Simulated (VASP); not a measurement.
The system is YbAl3.

```
Yb Al
1.0
     4.29210    0.00000    0.00000
     0.00000    4.29210    0.00000
     0.00000    0.00000    4.29210
Yb Al
1 3
Direct
  0.00000 0.00000 0.00000
  0.50000 0.00000 0.50000
  0.50000 0.50000 0.00000
  0.00000 0.50000 0.50000
```

The cell comes from a database or a generator and needn't be the stable form of this composition.

Base run:

| Property | Result |
| --- | --- |
| Program | VASP 6.6.1 |
| Functional | PBE |
| Potentials or basis | VASP PAW PBE potentials, release 64 (Yb, Al) |
| Cutoff | 520 eV |
| k mesh | 6 × 6 × 6 |
| Occupations | fermi-dirac, width 0.05 eV |
| Spin | collinear spin, ferromagnetic start |
| Starting moments | [1.0, 0.0, 0.0, 0.0] μB |

Its results: pressure -2.8 GPa; net moment 0.00 μB per cell.

Q: After a change of settings the same cell gave: pressure -6.7 GPa; net moment 0.00 μB per cell. Which change was it?
A. occupations from fermi-dirac, width 0.05 eV to gaussian, width 0.011 eV; further incar settings from ALGO = Normal; EDIFF = 1e-06 to ALGO = Normal; EDIFF = 1e-06; NBANDS = 28
B. functional from PBE to PBEsol; further incar settings from ALGO = Normal; EDIFF = 1e-06 to ALGO = Fast; EDIFF = 1e-06; NBANDS = 28
C. functional from PBE to LDA

A: C.

LDA binds more tightly than PBE, so the same cell stands under less pressure.

Caveats: the PAW data sets were made with another functional, which shifts forces and pressure a little (some runs).

Wall times with 4 atoms in the input: PBE single point, 1.8 min; LDA band structure, 2.5 min; PBE band structure, 3.2 min; PBEsol band structure, 4.7 min. They ran on one MPI rank of Intel Xeon Platinum 8488C (Sapphire Rapids). Launch command: `mpirun -np 1 vasp_std > vasp.out`. Each time covers all that its run computed. The hosts were shared with other jobs, which can slow a run.
